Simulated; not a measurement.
## SrSi under changes of volume

One of the cells (27.636 Å³/atom); the others are scaled copies at fixed shape and fractional positions:

```
Sr Si
1.0
     2.41500   -5.66500    0.00000
     2.41500    5.66500    0.00000
     0.00000    0.00000    4.04000
Sr Si
2 2
Direct
  0.36000 0.64000 0.25000
  0.64000 0.36000 0.75000
  0.06600 0.93400 0.25000
  0.93400 0.06600 0.75000
```

| Quantity | Value |
| --- | --- |
| Program | unnamed code |
| Functional | PBEsol |
| Potentials or basis | built-in PAW |
| Cutoff | 420 eV (not typed: the program's choice for these potentials) |
| k mesh | 6 × 6 × 7 |
| Occupations | fermi-dirac, width 0.05 eV |
| Spin | no spin polarisation |

| volume (Å³/atom) | energy over the lowest point (meV/atom) | pressure (GPa) | largest force (eV/Å) |
| --- | --- | --- | --- |
| 25.977 | 2.74 | 1.4 | 0.194 |
| 26.530 | 0.00 | 0.2 | 0.231 |
| 27.083 | 0.93 | -0.8 | 0.264 |
| 27.636 | ? | ? | ? |
| 28.188 | 12.34 | -2.5 | 0.322 |
| 28.741 | 22.16 | -3.2 | 0.347 |
| 29.294 | 34.34 | -3.8 | 0.371 |

Problem. What does the run at 27.636 Å³/atom give?

Solution. Energy over the lowest point 5.16 meV/atom; pressure -1.7 GPa; largest force 0.294 eV/Å.

Worked out: A Birch-Murnaghan fit of order 3 (a polynomial in V^(-2/3)) to the other rows has its minimum at 26.66 Å³/atom with B0 = V·E''(V) = 50 GPa and B' = 4.4 at fixed shape and positions, which overstates the stiffness. It gives 5.17 meV/atom at 27.636 Å³/atom, against the run's 5.16, and -dE/dV = -1.7 GPa, against -1.7.

Energies are extrapolated to zero smearing.

Caveats: the PAW data sets come from PBE, with cores solved anew for the run's functional, which leaves a small shift of forces and pressure.

Time and hardware: 7 timed runs behind this (PBEsol single point; inputs of 4 atoms) took 2.4 to 4 s of wall time each (median 3.2 s), on 2 threads of AMD EPYC 7R13 (Zen 3). Launch command: `dft run input.yaml --threads 2 --pin off --max-ram 5632MiB --backend cpu --events-out ev --progress --plain --runs-dir out`. The hosts were shared, so the times are rough. The program was a development build.
